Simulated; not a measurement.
Runs of the program on TiAu. The structure is cubic, space group Pm-3m (No. 221). Conventional cell: a = 3.254 Å, b = 3.254 Å, c = 3.254 Å, α = 90.00°, β = 90.00°, γ = 90.00°. Au (site symmetry m-3m) is surrounded by 8 Ti at 2.82 Å. Around Ti (site symmetry m-3m) lie 8 Au at 2.82 Å. Measurements of this composition are mostly on another form, of space group No. 51.

```tsv
task	level	cutoff (eV)	pressure (GPa)	V0 of scaled cells (Å³/atom)	B0 (GPa)
band structure	r2SCAN	245	-1.8	-	-
equation of state	r2SCAN	-	-	17.03	(b)
band structure	LDA	244	(a)	-	-
equation of state	PBEsol	-	-	16.65	159
band structure	PBEsol	244	-5.0	-	-
```

Alike in all rows: potentials or basis all-electron LAPW, scalar-relativistic; no spin polarisation; cell as given; k mesh 8 × 8 × 8; smearing fermi-dirac 0.05 eV; basis error allowed 0.001 eV/atom.

Problem. Fill in the values left out.

Solution. (a) -9.2; (b) 156.

Not every run made on this cell is shown here.

Cost: 5 timed runs behind this (inputs of 2 atoms) needed 21 s to 4.1 min of wall time each (median 47 s), on one thread of AMD EPYC 7R43 (Zen 3) or Intel Xeon at 2.5 GHz (Skylake/Cascade Lake). The hosts were shared, and the program was a development build.
